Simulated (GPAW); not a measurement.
Input of a GPAW 26.7.0 run:

The input run.py:

```python
from ase import Atoms
from ase.dft.bandgap import bandgap
from ase.io import write
from ase.units import GPa
from gpaw import GPAW, PW

atoms = Atoms(['Mo', 'Mo', 'N', 'N', 'N', 'N'],
              cell=[[5.364707, -1.869004, 0.0],
                    [5.364707, 1.869004, 0.0],
                    [-1.585762, 0.0, 3.873205]],
              scaled_positions=[[0.616846, 0.616846, 0.307843],
                                [0.383154, 0.383154, 0.692157],
                                [0.584995, 0.584995, 0.844912],
                                [0.415005, 0.415005, 0.155088],
                                [0.833405, 0.833405, 0.55653],
                                [0.166595, 0.166595, 0.44347]],
              pbc=True)

calc = GPAW(mode=PW(800),
            xc='PBE',
            kpts={'size': (5, 5, 5), 'gamma': True},
            occupations={'name': 'fermi-dirac', 'width': 0.05},
            nbands=43,
            convergence={'density': 1e-05, 'energy': 1e-05},
            maxiter=150,
            txt='gpaw.txt')
atoms.calc = calc
energy = atoms.get_potential_energy()
forces = atoms.get_forces()
stress = atoms.get_stress()
calc.write('gs.gpw')
write('result.traj', atoms)
print(f'Energy: {energy:.6f} eV')
print('Forces (eV/A):')
print(forces.round(4))
print('Stress (GPa):', (stress / GPa).round(3))
print('Fermi level:', round(calc.get_fermi_level(), 4), 'eV')
print(f'Gap: {bandgap(calc)[0]:.4f} eV, direct: {bandgap(calc, direct=True)[0]:.4f} eV')

path = atoms.cell.bandpath('XGY,LGZ,NGM,RG', npoints=100, eps=1e-4)
bs_calc = calc.fixed_density(kpts=path, symmetry='off', nbands=62,
                             convergence={'bands': 'CBM+6.0', 'eigenstates': 1e-6}, txt='bands.txt')
bs = bs_calc.band_structure()
bs.write('bs.json')
print(f'Gap on the path: {bandgap(bs_calc)[0]:.4f} eV')
```

Potentials or basis: GPAW PAW data sets (gpaw-data 1.2.1), pw.

Run with:

```sh
$ OMP_NUM_THREADS=1 python run.py
```

**Question.** What does it give for the largest force?

**Answer.** 0.443 eV/Å.

**Question.** What does it give for the pressure?

**Answer.** -5.0 GPa.

**Question.** Estimate the band gap along the path.

**Answer.** None (metal or under the smearing width).

Stress tensor (GPa, compression positive):
```
-4.34  0.00  0.11
 0.00 -4.95  0.00
 0.11  0.00 -5.82
```

Caveat: the program warned that so skewed a cell can give wrong results.

Run time: the PBE band structure behind this (6 atoms in its input) took 8.9 min on one thread of Arm Neoverse V2. The host was shared with other jobs, which can slow a run.
